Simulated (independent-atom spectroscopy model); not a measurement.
LuAu: calculated X-ray and electron spectroscopy data

Density 14.471 g/cm³ (from a cell in the Crystallography Open Database); formula mass 372 g/mol; mass fractions Lu 47.0 %, Au 53.0 %.

**Core-loss edges.** Simulated for a thin specimen: atoms × partial cross section (first Born approximation, Dirac-Hartree-Slater continuum), single scattering, no white lines or giant resonances. Listed are K, p, d and f edges from 35 to 3200 eV; where a pair is split by more than 0.35 of the window only the lower edge is given, and overlap of windows is ignored.

Conditions: 200 keV beam, collection semi-angle 50 mrad, window 100 eV.

```csv
edge (eV),assignment,relative intensity,cross section (b)
57,"Au O2,3",100.0,98600
84,"Au N6,7",30.9,30500
196,"Lu N4,5",11.7,11600
335,"Au N4,5",3.8,3780
359,Lu N3,2.3,2230
546,Au N3,1.1,1070
1589,Lu M5,0.73,719
2024,Lu M3,0.16,157
2206,Au M5,0.27,266
2743,Au M3,0.073,71.6
```

**X-ray optical constants.** With n = 1 − δ + iβ, δ and β are computed by summing Henke factors over the formula unit; they are rough near edges. The attenuation length counts photoabsorption alone, and no critical angle is given where β exceeds 0.3 δ.

| hν (eV) | δ | β | attenuation length (μm) | critical angle (°) |
| --- | --- | --- | --- | --- |
| 270 | 7.490e-03 | 8.589e-03 | 0.0425 | – |
| 671 | 2.816e-03 | 1.780e-03 | 0.0826 | – |
| 676.8 | 2.782e-03 | 1.743e-03 | 0.0836 | – |
| 929.7 | 1.719e-03 | 7.838e-04 | 0.135 | – |
| 1486.7 | 6.477e-04 | 1.824e-04 | 0.364 | 2.06 |
| 1790 | 4.838e-04 | 2.373e-04 | 0.232 | – |
| 2984.3 | 2.260e-04 | 9.449e-05 | 0.350 | – |
| 4510.8 | 1.116e-04 | 2.451e-05 | 0.893 | 0.856 |
| 24600 | 3.986e-06 | 2.284e-07 | 17.6 | 0.162 |

The total electron density is 3.51 per Å³.

**X-ray fluorescence.** Simulated primary fluorescence of a thick homogeneous sample (Sherman equation, xraylib cascade cross sections); no secondary enhancement or detector response. Only a fixed set of main lines is modelled (Kα, Kβ; from Sc Lℓ, Lη, Lα, Lβ1-4,6,15, Lγ1-3; from Gd Mα and Mβ, which are rough), and Siegbahn partners within 80 eV are merged at their weighted mean. Lines under 1 keV or 0.3 % are left out.

Conditions: 40 keV photons, incidence 90°, take-off 30° from the surface.

```tsv
energy (keV)	assignment	relative intensity	depth (μm)
1.582	Lu Mα1,2	0.98	0.22
2.121	Au Mα1,2	1.4	0.16
2.203	Au Mβ	0.87	0.17
6.753	Lu Lℓ	1.2	1.2
7.650	Lu Lα1,2	37.3	1.7
7.857	Lu Lη	0.71	1.8
8.494	Au Lℓ	6.4	2.1
8.607	Lu Lβ4	10.4	2.2
8.709	Lu Lβ1	34.2	2.3
8.738	Lu Lβ6	0.55	2.3
8.847	Lu Lβ3	14.5	2.4
9.048	Lu Lβ2,15	9.6	2.5
9.628	Au Lα2	11.1	1.8
9.713	Au Lα1	100.0	1.9
10.144	Lu Lγ1	5.6	2.1
10.309	Au Lη	1.9	2.2
10.490	Lu Lγ2,3	5.0	1.9
11.160	Au Lβ6	1.4	1.9
11.205	Au Lβ4	10.7	2.0
11.443	Au Lβ1	67.8	2.1
11.583	Au Lβ2,15	23.7	2.1
11.610	Au Lβ3	13.5	2.1
13.382	Au Lγ1	14.2	2.2
13.709	Au Lγ2	3.2	2.3
13.807	Au Lγ3	3.5	2.0
```

The depth is the 1/e sampling depth of each line in this geometry.

**Photoelectron survey.** Simulated without chemical shifts from Dirac-Slater cross sections, dipole angular factors and TPP-2M paths; analyser transmission is flat. The TPP-2M gap parameter is set to 0, which shortens the paths if the solid is an insulator. At this photon energy non-dipole terms are ignored and TPP-2M is extrapolated. Listed are full shells bound by more than 14 eV, with kinetic energy above 150 eV and area above 1 % of the strongest (a doublet is listed only if both partners pass the cuts on binding and kinetic energy, and then whole if its stronger partner passes 1 %); Auger lines and the 2s levels of N, O and F are left out, and shallow levels are bands in real solids.

Conditions: photon energy 9251.7 eV, 90° between source and analyser.

Peaks as binding energy (eV) (assignment, relative intensity): 26.7 (Lu 5p3/2, 2.6), 33.6 (Lu 5p1/2, 1.6), 57.2 (Au 5p3/2, 5.2), 57.3 (Lu 5s, 2.1), 74.2 (Au 5p1/2, 3.2), 83.9 (Au 4f7/2, 1.5), 87.6 (Au 4f5/2, 1.3), 107.2 (Au 5s, 3.4), 196.3 (Lu 4d5/2, 8.7), 206.1 (Lu 4d3/2, 6.8), 335.1 (Au 4d5/2, 17.0), 353.2 (Au 4d3/2, 13.4), 359.2 (Lu 4p3/2, 19.7), 412.4 (Lu 4p1/2, 11.6), 506.8 (Lu 4s, 12.1), 546.3 (Au 4p3/2, 29.6), 642.7 (Au 4p1/2, 17.1), 762.1 (Au 4s, 15.7), 1589.0 (Lu 3d5/2, 39.7), 1639.0 (Lu 3d3/2, 30.4), 2024.0 (Lu 3p3/2, 76.0), 2206.0 (Au 3d5/2, 69.6), 2264.0 (Lu 3p1/2, 42.6), 2291.0 (Au 3d3/2, 53.9), 2491.0 (Lu 3s, 38.6), 2743.0 (Au 3p3/2, 100.0), 3148.0 (Au 3p1/2, 53.3), 3425.0 (Au 3s, 42.0).
